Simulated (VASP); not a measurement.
A run of VASP 6.6.1:

File INCAR:

```
SYSTEM = SiO2
  PREC = Accurate
  ENCUT = 520
  EDIFF = 1E-7
  ISMEAR = 0
  SIGMA = 0.5
  LREAL = .False.
  LASPH = .True.
  NELM = 100
  ALGO = Normal
  ISIF = 2
  LWAVE = .False.
  LCHARG = .True.
  GGA = PS
  LELF = .True.
  LVHAR = .True.
```

Contents of KPOINTS:

```
Automatic mesh
0
Gamma
  6 6 4
  0 0 0
```

Contents of POSCAR:

```
SiO2
1.0
    4.9447900000      0.0000000000      0.0000000000
   -2.4724000000      4.2823200000      0.0000000000
    0.0000000000      0.0000000000      5.4395100000
Si O
3 6
Direct
    0.5307500000      0.0000000000      0.3333300000
    1.0000000000      0.5307500000      0.6666700000
    0.4692500000      0.4692500000      0.0000000000
    0.4125600000      0.1439300000      0.1177900000
    0.8560700000      0.2686300000      0.4511300000
    0.7313700000      0.5874400000      0.7844600000
    0.1439300000      0.4125600000      0.8822100000
    0.2686300000      0.8560700000      0.5488700000
    0.5874400000      0.7313700000      0.2155400000
```

Potentials or basis: VASP PAW PBE potentials, release 64 (Si, O).

The run is started by

```sh
$ cat potpaw_PBE.64/Si/POTCAR potpaw_PBE.64/O/POTCAR > POTCAR
$ mpirun -np 1 vasp_std > vasp.out
```

Hardware: 1 thread of AMD EPYC 9R14 (Zen 4), with other jobs on the host.

**Question.** How long does it take, and how much memory?

**Answer.** Wall time 110 s on 1 thread of AMD EPYC 9R14 (Zen 4) (shared host), peak memory 0.27 GiB. Counts: scf iterations 15, k points 47.
